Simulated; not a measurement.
## A series in volume scale on PbSe

Free energy against uniform scaling of the volume at fixed shape and fractions; periodic cell, basis, potentials, k mesh and filling as listed. The results are calculated, by an electronic-structure code.

The cell before it is scaled or strained (space group Pm-3m, No. 221):
```
cell vectors (Å)
   3.7843     0.0000     0.0000
   0.0000     3.7843     0.0000
   0.0000     0.0000     3.7843
atoms (fractions of the cell vectors)
Pb  0.00000  0.00000  0.00000
Se  0.50000  0.50000  0.50000
```

Settings of every row: functional PBEsol; dispersion none; potentials all-electron LAPW; k mesh 6x6x6; k shift 0x0x0; occupations fermi dirac; smearing width 0.05 eV; spin none.

Limits: coarse k mesh, up to 40 meV an atom off; minimum outside the range; no spin-orbit coupling, which can matter with elements this heavy; the cell comes from a prototype or a list of computed structures and needn't be the stable phase.

| row | volume scale | V (Å³/atom) | energy above lowest point (meV/atom) |
| --- | --- | --- | --- |
| 1 | 0.94 | 25.472 | 0 |
| 2 | 0.97 | 26.284 | 5.3 |
| 3 | 1 | 27.097 | ? |
| 4 | 1.03 | 27.91 | 37.2 |
| 5 | 1.06 | 28.723 | 61.5 |

Question: what energy above lowest point should row 3 give?

Worked fit of energy above lowest point. Take u = (V_r/V)^(2/3) − 1 with V_r = 27.097 Å³ an atom, which is twice the finite (Eulerian) strain; such expansions in the strain, on which the Birch-Murnaghan equation of state is built, carry the rest volume and the bulk modulus. The shown rows have u = 0.04209, 0.02052, -0.01952, -0.03811. Least squares give energy above lowest point = 18.1 − 802.7 × u + 8838 × u² meV/atom; a straight line predicts inner rows, each left out in turn, worse (root mean square 8.2 against 0.14 meV/atom). The rows lie off it by 0.0, -0.1, 0.1, 0.0. The withheld row has u = 0, so the fit gives 18.1 − 802.7 × (0) + 8838 × (0)² = 18.1 meV/atom.

The calculation gave 18.2 meV/atom. The fit lies 0.1 meV/atom (0.16 % of the column's range) below it, one unit of the last digit.

Run times: 5 timed runs behind this (inputs of 2 atoms) needed 5.4 to 6.7 s of wall time each (median 6.6 s), on one thread of Arm Neoverse V2. The hosts were shared, and the program was a development build.
